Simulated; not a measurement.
The system is NiS.

```
Ni S
1.0
     3.42500    0.00000    0.00000
    -1.71250    2.96614    0.00000
     0.00000    0.00000    5.34000
Ni S
2 2
Direct
  0.00000 0.00000 0.50000
  0.00000 0.00000 0.00000
  0.66667 0.33333 0.75000
  0.33333 0.66667 0.25000
```

Base run:

- Program: an electronic-structure code
- Functional: revPBE
- Potentials or basis: built-in PAW
- Cutoff: 420 eV (not typed: the program's choice for these potentials)
- k mesh: 9 × 9 × 5
- Occupations: fermi-dirac, width 0.05 eV
- Spin: collinear spin, ferromagnetic start
- Starting moments: [1.0, 1.0, 0.0, 0.0] μB

Its results: band gap on the k mesh none (metal or under the smearing width); pressure 1.0 GPa; net moment 0.00 μB per cell.

Question: The run is repeated on the same cell with these changes: functional from revPBE to RPBE. What comes out?

Answer: Band gap on the k mesh none (metal or under the smearing width); pressure 2.1 GPa; net moment 0.00 μB per cell.

Caveats: the PAW data sets come from PBE, with cores solved anew for the run's functional, which leaves a small shift of forces and pressure; the starting moments weren't kept.

Wall-clock times with 4 atoms in the input: revPBE band structure, 28 s; RPBE band structure, 1.9 min. They ran on 2 threads of Intel Xeon at 2.5 GHz (Skylake/Cascade Lake). The times give a sense of scale, and aren't a controlled comparison. The hosts were shared with other jobs. The program was a development build.
